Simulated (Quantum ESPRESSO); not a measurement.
Runs of Quantum ESPRESSO 7.5 on BP. It takes space group F-43m (No. 216, cubic). The conventional cell has a = 4.538 Å, b = 4.538 Å, c = 4.538 Å, α = 90.00°, β = 90.00°, γ = 90.00°. P (site symmetry -43m) is surrounded by 4 B at 1.97 Å. B (site symmetry -43m) is surrounded by 4 P at 1.97 Å. 

```tsv
task	level	potentials or basis	spin	fixed moment (μB)	cell	k mesh	cutoff (eV)	smearing	mixing beta	SCF threshold	q mesh for exact exchange	cutoff for exact exchange	mesh quality	gap on the mesh (eV)	pressure (GPa)	largest force (eV/Å)
single point	PBE	PseudoDojo 0.4.1 SR PBE standard	collinear, ferromagnetic start	0	cell strained at random at fixed volume	4 × 4 × 4	1034	fermi-dirac 0.05 eV	0.3	4e-10 Ry	-	-	coarse	-	2.4	0.32
single point	PBE	unnamed-code NC SR PBE	off	-	as given	6 × 6 × 6	667	fermi-dirac 0.05 eV	0.5	4e-10 Ry	-	-	not flagged	(b)	0.2	-
single point	PBE	SSSP 1.3 efficiency PBE	off	-	as given	10 × 10 × 10	748	fermi-dirac 0.05 eV	0.5	4e-10 Ry	-	-	not flagged	1.25	1.1	-
single point	PBE	SG15 PBE 1.2	off	-	as given	6 × 6 × 6	952	fermi-dirac 0.05 eV	0.5	4e-10 Ry	-	-	not flagged	1.37	0.5	-
single point	PBE	SSSP 1.3 efficiency PBE	off	-	atoms moved at random, drawn with an rms of 0.05 Å	10 × 10 × 10	748	fermi-dirac 0.05 eV	0.5	4e-10 Ry	-	-	not flagged	0.90	1.2	0.68
single point	PBE	SG15 PBE 1.2	off	-	as given	8 × 8 × 8	952	fermi-dirac 0.05 eV	0.5	4e-10 Ry	-	-	not flagged	1.30	(a)	-
```

**Question.** Fill in the values left out.

**Answer.** (a) 0.4; (b) 1.33.

Caveats: some runs use coarse meshes; the total moment is fixed, so each spin has its own Fermi level (some runs); the cutoff lies well under what these potentials need, so the values aren't converged (some runs).

A k mesh can miss the band edges.

Timing: 6 timed runs behind this (PBE single point; inputs of 2 atoms) took 3.5 to 57 s of wall time each (median 19 s), on 1 to 2 threads of various Intel Xeon processors. Launch command of the longest: `OMP_NUM_THREADS=1 pw.x -in pw.in > pw.out`. The hosts were shared with other jobs.
